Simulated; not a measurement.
**NbRh: do energies and stresses tell the same story?**

Method: DFT PBE, scalar-relativistic, plane waves, PAW.

Settings: cutoff 420 eV, Γ-centred mesh 14×14×12 on the computed 2-atom cell, Gaussian smearing of 0.10 eV; no spin polarisation.

Relaxed cell: P4/mmm, a = 2.863 Å, b = 2.863 Å, c = 3.874 Å, α = 90.00°, β = 90.00°, γ = 90.00°, 2 atoms in the primitive cell. Whether it is the stable form of this composition wasn't checked.

Energies at zero smearing and pressures from the stress tensor, at volumes with shape and atoms relaxed:
```csv
V (Å³/atom),E − E(first) (meV/atom),P (GPa)
13.971,0.00,37.14
14.447,-92.41,25.44
14.923,-152.74,15.53
15.399,-185.89,7.11
15.876,-196.01,-0.04
16.352,-186.56,-6.12
16.828,-160.42,-11.28
17.463,-103.94,-16.97
```

Q: Check P = −dE/dV between neighbouring volumes, and get the bulk modulus from the pressures alone.

A: With 1 eV/Å³ = 160.2 GPa:
```csv
middle V (Å³/atom),−ΔE/ΔV (GPa),mean P (GPa)
14.209,31.088,31.293
14.685,20.293,20.485
15.161,11.152,11.319
15.637,3.406,3.538
16.114,-3.182,-3.076
16.590,-8.792,-8.698
17.146,-14.250,-14.123
```

The two differ by 0.20 GPa at most. The mean of two end pressures misses the average over a step by about ΔV² P″/12, up to 0.16 GPa here; with that taken off 0.06 GPa remains. The stress is the derivative of the free energy, not of the energy at zero smearing, and with free energies 0.00 GPa remains. Around V = 15.876 Å³/atom, the two neighbours give B = −V ΔP/ΔV = 15.876 × 13.23 / 0.953 = 220.5 GPa, against B0 = 219.4 GPa from the Birch–Murnaghan fit of the energies.

Wall times with 2 atoms in the input, where recorded: PBE fixed-volume relaxation (7 runs), 34 to 38 s each; PBE single point, 37 s; PBE cell relaxation, 47 s. They ran on one thread of Arm Neoverse V1. Launch command: `dft run input.yaml --threads 1 --pin off --max-ram 2560MiB --backend cpu --events-out ev --progress --plain --runs-dir out`. The times give a sense of scale, and aren't a controlled comparison. The hosts were shared, and the program was a development build.
